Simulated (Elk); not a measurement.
The system is AgCl (Chlorargyrite).

```
Ag Cl
1.0
     0.00000    2.73500    2.73500
     2.73500    0.00000    2.73500
     2.73500    2.73500    0.00000
Ag Cl
1 1
Cartesian
  0.0000 0.0000 0.0000
  2.7350 2.7350 2.7350
```

Base run:

```yaml
Program: Elk 11.2.3 (patched build)
Functional: PBEsol
Potentials_or_basis: APW+lo
rgkmax: 8
k_mesh: 8 × 8 × 8
Occupations: fermi-dirac, width 0.05 eV
Spin: no spin polarisation
```

Its results: band gap on the k mesh 0.73 eV, indirect (least direct gap 3.18 eV).

Problem. The run is repeated on the same cell with these changes: functional from PBEsol to LDA. What comes out?

Solution. Band gap on the k mesh 0.62 eV, indirect (least direct gap 3.09 eV).

Run times: of two timed runs behind this (inputs of 2 atoms), the shorter took 6.7 s of wall time and the longer 7.2 s, on 4 threads of Intel Xeon Platinum 8375C (Ice Lake). The hosts were shared with other jobs.
